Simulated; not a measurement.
The system is ZrS3.

```xyz
8
Lattice="5.1785 0.0000 0.0000 0.0000 3.6516 0.0000 -1.1882 0.0000 9.1208" Properties=species:S:1:pos:R:3 pbc="T T T"
Zr    3.2901    0.9129    3.1760
Zr    0.7002    2.7387    5.9448
S     2.2588    2.7387    1.6070
S     1.7315    0.9129    7.5138
S     3.2899    2.7387    5.0419
S     0.7004    0.9129    4.0789
S    -0.3281    0.9129    7.5164
S     4.3184    2.7387    1.6044
```

The cell comes from a database or a generator and needn't be the stable form of this composition.

Base run:

| Quantity | Value |
| --- | --- |
| Program | unnamed code |
| Functional | LDA |
| Potentials or basis | all-electron LAPW, scalar-relativistic |
| Cutoff | 261 eV (chosen from the basis error) |
| Basis error allowed | 0.002 eV/atom |
| k mesh | 5 × 7 × 3 |
| Occupations | fermi-dirac, width 0.05 eV |
| Spin | no spin polarisation |

Its results: band gap on the k mesh 1.01 eV, indirect (least direct gap 1.07 eV); pressure -4.4 GPa; largest force 0.302 eV/Å.

The run is repeated on the same cell with these changes: functional from LDA to PBEsol. What comes out?

Band gap on the k mesh 1.06 eV, indirect (least direct gap 1.11 eV); pressure -2.4 GPa; largest force 0.306 eV/Å.

PBEsol binds less tightly than LDA, so the same cell stands under more pressure.

Caveats: this functional lacks dispersion, which binds the layers, so the pressure and a relaxed spacing across them are unreliable (some runs).

Wall-clock times with 8 atoms in the input: LDA band structure, 53 s; PBEsol band structure, 56 s. They ran on 4 threads of Arm Neoverse V2. Launch command: `dft run input.yaml --threads 4 --pin off --max-ram 12288MiB --backend cpu --events-out ev --progress --plain --runs-dir out`. This isn't a like-for-like benchmark. The hosts were shared with other jobs. The program was a development build.
